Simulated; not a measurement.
# HfSeS under changes of volume

One of the cells (24.858 Å³/atom); the others are scaled copies at fixed shape and fractional positions:

```xyz
3
Lattice="3.7020 0.0000 0.0000 -1.8510 3.2061 0.0000 0.0000 0.0000 6.2832" Properties=species:S:1:pos:R:3 pbc="T T T"
Hf    0.0000    0.0000    6.2085
Se    0.0000    2.1374    1.5236
S     1.8510    1.0687    4.8342
```

The cell comes from a database or a generator and needn't be the stable form of this composition.

- Program: an electronic-structure code
- Functional: LDA
- Potentials or basis: all-electron LAPW, scalar-relativistic
- Cutoff: 256 eV (chosen from the basis error)
- Basis error allowed: 0.002 eV/atom
- k mesh: 8 × 8 × 5
- Occupations: fermi-dirac, width 0.05 eV
- Spin: no spin polarisation

```csv
volume (Å³/atom),energy over the lowest point (meV/atom),pressure (GPa),gap on the mesh (eV),largest force (eV/Å)
23.367,2.46,1.8,0.55,0.628
23.864,0.00,-0.2,0.59,0.349
24.361,3.53,-2.0,0.63,0.089
24.858,12.46,-3.7,0.66,0.226
25.355,26.25,-5.2,0.70,0.440
25.853,44.41,-6.5,0.73,0.639
26.350,?,?,?,?
```

Problem. What does the run at 26.350 Å³/atom give?

Solution. Energy over the lowest point 66.49 meV/atom; pressure -7.7 GPa; gap on the mesh 0.75 eV; largest force 0.824 eV/Å.

Worked out: A Birch-Murnaghan fit of order 3 (a polynomial in V^(-2/3)) to the other rows has its minimum at 23.81 Å³/atom with B0 = V·E''(V) = 94 GPa and B' = 4.2 at fixed shape and positions, which overstates the stiffness. It gives 66.46 meV/atom at 26.350 Å³/atom, against the run's 66.49, and -dE/dV = -7.7 GPa, against -7.7. A straight line through the other rows of the gap, of slope 1.78 eV per unit of ln V, extrapolates to 0.77 eV, against the run's 0.75.

Energies are extrapolated to zero smearing.

Caveats: spin-orbit coupling is left out, which moves the levels of the heavy elements; an odd mesh through Γ misses points on the zone boundary, where band edges often lie.

The runs don't all hold the same shells in valence.

Cost: 7 timed runs behind this (LDA single point; inputs of 3 atoms) needed 34 to 36 s of wall time each (median 36 s), on 2 threads of Arm Neoverse V1. Launch command: `dft run input.yaml --threads 2 --pin off --max-ram 6144MiB --backend cpu --events-out ev --progress --plain --runs-dir out`. The hosts were shared, so the times are rough. The program was a development build.
